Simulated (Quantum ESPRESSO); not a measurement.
## MoPd under changes of volume

One of the cells (15.492 Å³/atom); the others are scaled copies at fixed shape and fractional positions:

```xyz
2
Lattice="1.3877 0.8012 4.6448 -1.3877 0.8012 4.6448 0.0000 -1.6023 4.6448" Properties=species:S:1:pos:R:3 pbc="T T T"
Pd    0.0000    0.0000    6.9672
Mo    0.0000    0.0000    0.0000
```

The cell comes from a database or a generator and needn't be the stable form of this composition.

* Program: Quantum ESPRESSO 7.5
* Functional: PBE
* Potentials or basis: SSSP 1.3 efficiency PBE
* Cutoff: 816 eV
* Density cutoff: 3265 eV
* k mesh: 11 × 11 × 11
* Occupations: fermi-dirac, width 0.05 eV
* Spin: no spin polarisation

| volume (Å³/atom) | energy over the lowest point (meV/atom) | pressure (GPa) |
| --- | --- | --- |
| 14.562 | 33.27 | 13.8 |
| 14.872 | 12.08 | 8.1 |
| 15.182 | 1.37 | 3.0 |
| 15.492 | 0.00 | -1.6 |
| 15.801 | 6.93 | -5.6 |
| 16.111 | 21.27 | -9.2 |
| 16.421 | ? | ? |

Q: What does the run at 16.421 Å³/atom give?

A: Energy over the lowest point 42.17 meV/atom; pressure -12.4 GPa.

Worked out: A Birch-Murnaghan fit of order 3 (a polynomial in V^(-2/3)) to the other rows has its minimum at 15.38 Å³/atom with B0 = V·E''(V) = 222 GPa and B' = 4.7 at fixed shape and positions, which overstates the stiffness. It gives 42.23 meV/atom at 16.421 Å³/atom, against the run's 42.17, and -dE/dV = -12.4 GPa, against -12.4.

Energies are extrapolated to zero smearing.

Timing: 7 timed runs behind this (PBE single point; inputs of 2 atoms) took 3.1 to 3.7 min of wall time each (median 3.5 min), on one thread of Arm Neoverse V1. Launch command: `OMP_NUM_THREADS=1 pw.x -in pw.in > pw.out`. The hosts were shared with other jobs.
